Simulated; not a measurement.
Runs of the program on CrTe2. It takes space group P-3m1 (No. 164, trigonal). The conventional cell has a = 3.863 Å, b = 3.863 Å, c = 6.200 Å, α = 90.00°, β = 90.00°, γ = 120.00°. Te (site symmetry 3m) has 3 Cr at 2.71 Å as nearest neighbours. Around Cr (site symmetry -3m) lie 6 Te at 2.71 Å. The cell is a database's computed one.

| task | level | cell | smearing | points for each segment of the path | gap on the mesh (eV) | pressure (GPa) | moment (μB) | relaxed volume (Å³/atom) | largest force (eV/Å) |
| --- | --- | --- | --- | --- | --- | --- | --- | --- | --- |
| single point | PBE | as given | gaussian 0.012 eV | - | none | (b) | 2.57 | - | 0.06 |
| relaxation of cell and atoms | BLYP | relaxed | fermi-dirac 0.05 eV | - | - | 0.0 | 2.52 | 30.26 | - |
| band structure | BLYP | as given | fermi-dirac 0.05 eV | 14 | none | 3.6 | 2.50 | - | 0.14 |
| relaxation of cell and atoms | revPBE | relaxed | fermi-dirac 0.05 eV | - | - | 0.0 | 2.52 | (a) | - |

Alike in all rows: potentials or basis built-in PAW; spin collinear, ferromagnetic start; k mesh 8 × 8 × 5; cutoff (eV) 420.

Problem. Fill in the values left out.

Solution. (a) 27.81; (b) -0.5.

Caveats: this functional lacks dispersion, which binds the layers, so the pressure and a relaxed spacing across them are unreliable; a cell with one magnetic atom can't hold antiferromagnetic order, which such compounds often take; the PAW data sets come from PBE, with cores solved anew for the run's functional, which leaves a small shift of forces and pressure (some runs); the plane-wave basis is chosen anew once the cell has moved, so the energies of steps on either side of that aren't comparable (some runs); spin-orbit coupling is left out, which moves the levels of the heavy elements (some runs).

A k mesh can miss the band edges, and the runs leave out spin-orbit coupling on Te.

A gap of «none» marks a metal or a gap under the smearing width.

Wall time of the runs with 3 atoms in the input: PBE single point, 11 s; BLYP band structure, 22 s; revPBE cell relaxation, 69 s; BLYP cell relaxation, 82 s. They ran on 2 threads of Intel Xeon Platinum 8259CL (Skylake/Cascade Lake). Launch command: `dft run input.yaml --threads 2 --pin off --max-ram 5632MiB --backend cpu --events-out ev --progress --plain --runs-dir out`. The times give a sense of scale, and aren't a controlled comparison. The hosts were shared with other jobs. The program was a development build.
